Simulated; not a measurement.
NaWO3: do energies and stresses tell the same story?

Method: DFT PBE, scalar-relativistic, plane waves, PAW.

Settings: cutoff 420 eV, Γ-centred mesh 10×10×10 on the computed 5-atom cell, Gaussian smearing of 0.10 eV; no spin polarisation.

Relaxed cell: Pm-3m, a = 3.909 Å, b = 3.909 Å, c = 3.909 Å, α = 90.00°, β = 90.00°, γ = 90.00°, 5 atoms in the primitive cell. Whether it is the stable form of this composition wasn't checked.

Energies at zero smearing and pressures from the stress tensor, at volumes with shape and atoms relaxed:
```csv
V (Å³/atom),E − E(first) (meV/atom),P (GPa)
10.510,0.00,35.51
10.868,-66.52,24.31
11.227,-109.94,14.82
11.585,-133.83,6.78
11.943,-141.14,-0.05
12.301,-134.35,-5.84
12.660,-115.63,-10.74
13.137,-75.22,-16.13
```

Question: Check P = −dE/dV between neighbouring volumes, and get the bulk modulus from the pressures alone.

Answer: With 1 eV/Å³ = 160.2 GPa:
```
middle V (Å³/atom)  −ΔE/ΔV (GPa) mean P (GPa)
            10.689        29.746        29.911
            11.047        19.414        19.567
            11.406        10.683        10.800
            11.764         3.271         3.365
            12.122        -3.037        -2.942
            12.481        -8.371        -8.289
            12.899       -13.554       -13.436
```

The two differ by 0.16 GPa at most. The mean of two end pressures misses the average over a step by about ΔV² P″/12, up to 0.15 GPa here; with that taken off 0.02 GPa remains. Around V = 11.943 Å³/atom, the two neighbours give B = −V ΔP/ΔV = 11.943 × 12.61 / 0.717 = 210.2 GPa, against B0 = 209.3 GPa from the Birch–Murnaghan fit of the energies.

Spin–orbit coupling is left out, which can shift energies with elements as heavy as these. Spin polarisation was left out, and a magnetic state may lie lower.

Symmetry holds off the tilts and polar distortions that many cubic perovskites undergo.

Cost: 9 runs of about 1.5 core-minutes in all, on Arm Neoverse V2 (shared hosts).